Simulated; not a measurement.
The cell is the one relaxed in the Materials Project (mp-1018049), not relaxed further here; entries there can be hypothetical.

LaN: DFT, PBE, all-electron LAPW, scalar-relativistic.

Command: `dft run input.yaml --threads 1 --pin off --max-ram 4096MiB --backend cpu --events-out ev --progress --plain --runs-dir out` The run took 77 s on 1 thread of Arm Neoverse V1, on a shared host.

```yaml
crystal:
  lattice:
    - [4.458485, 0.0, 0.0]
    - [0.0, 4.458485, 0.0]
    - [0.0, 0.0, 3.756109]
  atoms:
    - { symbol: La, position: [0.5, 0.0, 0.26149] }
    - { symbol: La, position: [0.0, 0.5, 0.73851] }
    - { symbol: "N", position: [0.5, 0.5, 0.0] }
    - { symbol: "N", position: [0.0, 0.0, 0.0] }
kpoints:
  mp_grid: { grid: [7, 7, 8] }
  band_path:
    path:
      - [0.0, 0.0, 0.0]
      - [0.0, 0.5, 0.0]
      - [0.5, 0.5, 0.0]
      - [0.0, 0.0, 0.0]
      - [0.0, 0.0, 0.5]
      - [0.0, 0.5, 0.5]
      - [0.5, 0.5, 0.5]
      - [0.0, 0.0, 0.5]
      - [0.0, 0.5, 0.0]
    npoints: 14
scf:
  occupations: { method: fermi_dirac, width: 0.01 }
hamiltonian:
  xc: pbe
  pseudopotentials: { kind: all_electron, lapw: { basis_error: 0.001 } }
output:
  forces: true
  stress: true
  eigenvalues: true
  populations: true
  dos: { projected: true, de: 0.2, e_range: [-14, 8] }
```

Output:

```
La: projections on atomic orbitals take those of the free atom 1s2 2s2 2p6 3s2 3p6 3d10 4s2 4p6 4d10 4f0 5s2 5p6 5d1 6s2, of charge +0.00 (hamiltonian.pseudopotentials.projection_atoms)
N: projections on atomic orbitals take those of the free atom 1s2 2s2 2p3, of charge +0.00 (hamiltonian.pseudopotentials.projection_atoms)
LAPW: plane waves up to 8.151 Å⁻¹, error target 1.0e-3 eV per atom; small_component_spin mean_spin; N in spheres of 1.112 Å, 7 of its electrons in bands, Dirac shells []; La in spheres of 1.324 Å, 29 of its electrons in bands, Dirac shells []
Engine: dft
Pseudopotentials: kind: all_electron
Pseudopotential: La, LAPW, valence charge 29, Koelling and Harmon's equation, gaussian nucleus
Pseudopotential: N, LAPW, valence charge 7, Koelling and Harmon's equation, gaussian nucleus
Functional definition: PBE
  parameter kappa = 0.804
  parameter beta = 0.06672455060314922
  exchange = pbe_x(kappa = kappa, mu = beta*pi^2/3)
  correlation = pbe_c(beta = beta)
Crystal: 4 atoms, lattice volume = 74.664 Å³
Basis set: ecut = 253.14728154217616 eV, 693 PW (Γ), exchange–correlation at level 2
Bands: 44, of which v1, the nominal top of the filled ones, is band 36 counted from 1 (35 counted from 0)
Symmetry: 16 space group operations
Space group: P4/nmm (ITA 129), of the structure as read, at distance tolerance 4.2e-5 Å
k-points: 50 of 392
Non-local potential: La, projectors of the file, none
Non-local potential: N, projectors of the file, none
Initial density: superposition of atomic densities (chi_scale 0.1, normalization cell, long waves kept (reshape's long-wave potential 0.00 eV rms))
Initial wavefunctions: plane waves of lowest kinetic energy (no species holds an atomic orbital)
Functional: x = pbe(κ = 0.804, μ = 0.2195149727645171), c = pbe(β = 0.06672455060314922)
iter 1 solved again at ethr=2.06e-2 eV; its pass at ethr=1.00e-1 eV (dr2=1.48e1 eV) is discarded
SCF iter   1: F=—  HF=-465207.014977 eV  |F-HF|=—  |Δ(HF+E_count)|=         —  Δρ=1.03e-1  dr2=1.48e1  ethr=2.06e-2  ⟨swp⟩=2.0  Hψ=14376  notcnv=0
preconditioner: auto → Resta (q_TF=auto, 2.712 Å⁻¹)  ε∞=3.9  [insulator: Δε(μ)=4.238 eV  Ē_g=13.288 eV  σ=0.010 eV  W_gap=1.00  n_scr=26 (ndim 8)  ℏωp=22.7 eV  f_vac=0.000  D(μ)=0.00/eV (n_scr^D=0)  ε∞_Penn≈3.9]
SCF iter   2: F=—  HF=-465203.091276 eV  |F-HF|=—  |Δ(HF+E_count)|=    3.92e0  Δρ=4.22e-2  dr2=1.56e0  ethr=2.06e-2  ⟨swp⟩=3.2  Hψ=7102  notcnv=0
SCF iter   3: F=—  HF=-465201.562825 eV  |F-HF|=—  |Δ(HF+E_count)|=    1.53e0  Δρ=2.76e-2  dr2=1.23e0  ethr=2.17e-3  ⟨swp⟩=3.7  Hψ=8209  notcnv=0
iter 4 solved again at ethr=6.23e-5 eV; its pass at ethr=1.71e-3 eV (dr2=4.49e-2 eV) is discarded
SCF iter   4: F=—  HF=-465201.416887 eV  |F-HF|=—  |Δ(HF+E_count)|=         —  Δρ=6.94e-3  dr2=4.49e-2  ethr=6.23e-5  ⟨swp⟩=2.1  Hψ=12537  notcnv=0
the basis was enlarged: its passes take 1.1 MiB over the memory plan, 1 of 1 planned eigensolver slots
SCF iter   5: F=—  HF=-465201.385147 eV  |F-HF|=—  |Δ(HF+E_count)|=   3.17e-2  Δρ=7.47e-3  dr2=7.36e-2  ethr=6.23e-5  ⟨swp⟩=4.0  Hψ=8173  notcnv=0
SCF iter   6: F=—  HF=-465201.359951 eV  |F-HF|=—  |Δ(HF+E_count)|=   2.52e-2  Δρ=1.10e-3  dr2=1.83e-3  ethr=6.23e-5  ⟨swp⟩=3.8  Hψ=8105  notcnv=0
SCF iter   7: F=—  HF=-465201.359986 eV  |F-HF|=—  |Δ(HF+E_count)|=   3.50e-5  Δρ=5.34e-4  dr2=3.97e-4  ethr=2.55e-6  ⟨swp⟩=2.0  Hψ=7268  notcnv=0
SCF iter   8: F=—  HF=-465201.359965 eV  |F-HF|=—  |Δ(HF+E_count)|=   2.09e-5  Δρ=1.13e-4  dr2=1.69e-5  ethr=5.51e-7  ⟨swp⟩=3.0  Hψ=7606  notcnv=0
SCF iter   9: F=—  HF=-465201.359971 eV  |F-HF|=—  |Δ(HF+E_count)|=   5.74e-6  Δρ=8.50e-5  dr2=1.18e-5  ethr=2.35e-8  ⟨swp⟩=2.0  Hψ=6950  notcnv=0
SCF iter  10: F=—  HF=-465201.359968 eV  |F-HF|=—  |Δ(HF+E_count)|=   3.08e-6  Δρ=1.29e-5  dr2=2.61e-7  ethr=1.64e-8  ⟨swp⟩=3.0  Hψ=7068  notcnv=0
SCF iter  11: F=-465201.359967 eV  HF=-465201.359967 eV  |F-HF|=1.57e-9  |Δ(HF+E_count)|=   7.10e-8  Δρ=2.08e-6  dr2=3.04e-9  ethr=3.63e-10  ⟨swp⟩=3.0  Hψ=7244  notcnv=0
SCF 1 converged in 11 iterations: F = -465201.359967 eV  dr2 = 3.04e-9
NSCF: frozen V_eff on 113 k-points
SCF converged after 11 iterations
Free energy (F): -465201.359967 eV
Harris-Foulkes:  -465201.359967 eV  (|F-HF|=1.57e-9)
Internal energy: -465201.359967 eV  (E = F + TS)
E sigma→0 (E₀):  -465201.359967 eV
Fermi energy:    15.641443 eV
--- Per-component energies (eV) ---
  E_band       = -6031.086902
  E_kinetic    = 496633.014512
  E_xc         = -11478.751214
  E_electrostatic = -950355.623266  (all electrons and nuclei)
  E_smearing   = -0.000000  (= −TS)
  E_closure    = 0.000000  (closes the sum)
  E_atoms      = -465170.197871  (free atoms, spherical and without spin; not in F)
  Σ components = -465201.359967   (vs F -465201.359967, Δ=0.00e0)
  Basis errors (estimates in eV, not in F): energy 5.6e-4 per atom: plane waves 5.0e-4 (2.8e-4 summed), levels above the bands 1.1e-117, relativity 2.8e-8, radial functions 5.1e-5, core shells 4.4e-10; eigenvalues (radial functions only) 3.1e-6; not estimated: angular momenta, meshes, grids; target (lapw.basis_error) 1.0e-3; muffin-tin radii N 1.112 Å, La 1.324 Å
--- Forces (eV/Å), atoms counted from 1 ---
  atom   1  La     0.00000000     0.00000000    -0.02014581
  atom   2  La    -0.00000000     0.00000000     0.02014581
  atom   3  N      0.00000000     0.00000000    -0.00000000
  atom   4  N     -0.00000000     0.00000000     0.00000000
  max |Σ_I F_I| component: 0.00e0 eV/Å
--- Stress (GPa, compression-positive) ---
       -0.089689       0.000000       0.000000
        0.000000      -0.089689       0.000000
        0.000000       0.000000       0.132740
  P = ⅓ Tr σ = -0.0155 GPa (-0.155 kbar)
--- Band table (eV; the first three rows and the last of 50) ---
  k-point 0: bands = ["-360.1075", "-360.1075", "-242.7623", "-242.7623", "-176.4016", "-176.4016", "-176.3323", "-176.3323", "-176.3323", "-176.3323", "-80.4040", "-80.4040", "-80.3786", "-80.3786", "-80.3784", "-80.3784", "-80.3460", "-80.3459", "-80.3198", "-80.3197", "-16.5056", "-16.1054", "-0.8071", "-0.8071", "-0.6978", "0.3843", "0.3843", "0.4585", "2.5351", "3.3294", "11.9487", "13.6240", "13.6240", "13.6940", "14.5371", "14.5371", "16.4979", "16.5809", "17.3541", "18.1090", "18.1165", "18.1165", "18.2577", "18.2776"]
  k-point 1: bands = ["-360.1075", "-360.1075", "-242.7623", "-242.7623", "-176.4016", "-176.4016", "-176.3323", "-176.3323", "-176.3323", "-176.3323", "-80.4040", "-80.4040", "-80.3786", "-80.3786", "-80.3785", "-80.3785", "-80.3460", "-80.3459", "-80.3198", "-80.3197", "-16.4812", "-16.1104", "-0.8092", "-0.7535", "-0.7535", "0.2769", "0.3516", "0.3516", "2.5630", "3.4578", "12.0380", "13.3397", "13.4582", "13.4582", "14.4175", "14.4175", "16.5902", "16.7713", "17.6531", "18.0614", "18.1738", "18.1738", "18.2217", "18.3517"]
  k-point 2: bands = ["-360.1075", "-360.1075", "-242.7623", "-242.7623", "-176.4016", "-176.4016", "-176.3323", "-176.3323", "-176.3323", "-176.3323", "-80.4040", "-80.4040", "-80.3785", "-80.3785", "-80.3785", "-80.3785", "-80.3460", "-80.3459", "-80.3198", "-80.3197", "-16.4153", "-16.1294", "-1.0605", "-0.6028", "-0.6028", "-0.1157", "0.2513", "0.2513", "2.6321", "3.7245", "12.1175", "12.6640", "13.1440", "13.1440", "14.0761", "14.0761", "16.8472", "17.2298", "18.1112", "18.1200", "18.3340", "18.3340", "18.3716", "18.5069"]
  k-point 49: bands = ["-360.1075", "-360.1075", "-242.7623", "-242.7623", "-176.4016", "-176.4016", "-176.3323", "-176.3323", "-176.3323", "-176.3323", "-80.4040", "-80.4040", "-80.3785", "-80.3785", "-80.3785", "-80.3785", "-80.3460", "-80.3460", "-80.3198", "-80.3198", "-16.2075", "-16.2071", "-1.4434", "-1.3150", "-0.8097", "-0.5838", "-0.3472", "-0.2394", "4.8447", "4.8614", "12.7591", "13.1217", "13.1842", "13.5469", "13.8581", "14.0690", "17.5826", "17.6109", "17.6208", "17.8714", "18.3267", "18.3387", "18.3572", "18.3645"]
--- Löwdin populations: 4 sites ---
  site symbol       q [e]
     0     La     56.3900
     1     La     56.3900
     2      N      7.5791
     3      N      7.5791
  spilling = 0.000484 (of n_electrons = 128.000000)
```

populations.tsv:

```
# site	symbol	l	j	q
# orbitals = lowdin
# n_electrons = 128.000000
# spilling = 0.000484
# projection_atom_La: 1s2 2s2 2p6 3s2 3p6 3d10 4s2 4p6 4d10 4f0 5s2 5p6 5d1 6s2
# projection_atom_N: 1s2 2s2 2p3
0	La	0_1S	-	1.999999
0	La	0_2S	-	1.999960
0	La	0_3S	-	1.999444
0	La	0_4S	-	1.993869
0	La	0_5S	-	1.909305
0	La	0_6S	-	0.359523
0	La	1_2P	-	6.000000
0	La	1_3P	-	5.999989
0	La	1_4P	-	5.999197
0	La	1_5P	-	5.872473
0	La	2_3D	-	10.000000
0	La	2_4D	-	9.999714
0	La	2_5D	-	1.971097
0	La	3_4F	-	0.285418
1	La	0_1S	-	1.999999
1	La	0_2S	-	1.999960
1	La	0_3S	-	1.999444
1	La	0_4S	-	1.993869
1	La	0_5S	-	1.909305
1	La	0_6S	-	0.359523
1	La	1_2P	-	6.000000
1	La	1_3P	-	5.999989
1	La	1_4P	-	5.999197
1	La	1_5P	-	5.872473
1	La	2_3D	-	10.000000
1	La	2_4D	-	9.999714
1	La	2_5D	-	1.971097
1	La	3_4F	-	0.285418
2	N	0_1S	-	1.996309
2	N	0_2S	-	1.558129
2	N	1_2P	-	4.024625
3	N	0_1S	-	1.996309
3	N	0_2S	-	1.558129
3	N	1_2P	-	4.024625
```
